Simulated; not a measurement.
The system is SrFeO3.

```
Sr Fe O
1.0
     3.82881    0.00000    0.00000
     0.00000    3.82881    0.00000
     0.00000    0.00000    3.82881
Sr Fe O
1 1 3
Direct
  0.00000 0.00000 0.00000
  0.50000 0.50000 0.50000
  0.50000 0.50000 0.00000
  0.50000 0.00000 0.50000
  0.00000 0.50000 0.50000
```

The cell is a database's computed one.

Base run:

| Item | Value |
| --- | --- |
| Program | unnamed code |
| Functional | PBE |
| Potentials or basis | built-in PAW |
| Cutoff | 420 eV (not typed: the program's choice for these potentials) |
| k mesh | 5 × 5 × 5 |
| Occupations | fermi-dirac, width 0.05 eV |
| Spin | collinear spin, ferromagnetic start |
| Starting moments | [0.0, 3.0, 0.0, 0.0, 0.0] μB |

Its results: band gap on the k mesh none (metal or under the smearing width); pressure 0.2 GPa; net moment 3.10 μB per cell; site moments Sr +0.01; Fe +2.45; O +0.12 μB.

Task: The run is repeated on the same cell with these changes: functional from PBE to RPBE. What comes out?

Result: Band gap on the k mesh none (metal or under the smearing width); pressure 5.4 GPa; net moment 3.11 μB per cell; site moments Sr +0.01; Fe +2.48; O +0.11 μB.

RPBE binds less tightly than PBE, so the same cell stands under more pressure.

Caveats: a cell with one magnetic atom can't hold antiferromagnetic order, which such compounds often take; semilocal functionals often make such compounds metallic where correlation or magnetic order opens a gap, which also shifts bond lengths; the PAW data sets come from PBE, with cores solved anew for the run's functional, which leaves a small shift of forces and pressure (some runs).

Wall time of the runs with 5 atoms in the input: PBE band structure, 5.9 s; RPBE band structure, 6.3 s. They ran on 2 threads of Arm Neoverse V1. Launch command: `dft run input.yaml --threads 2 --pin off --max-ram 5632MiB --backend cpu --events-out ev --progress --plain --runs-dir out`. Each time covers all that its run computed. The hosts were shared, so the times are rough. The program was a development build.
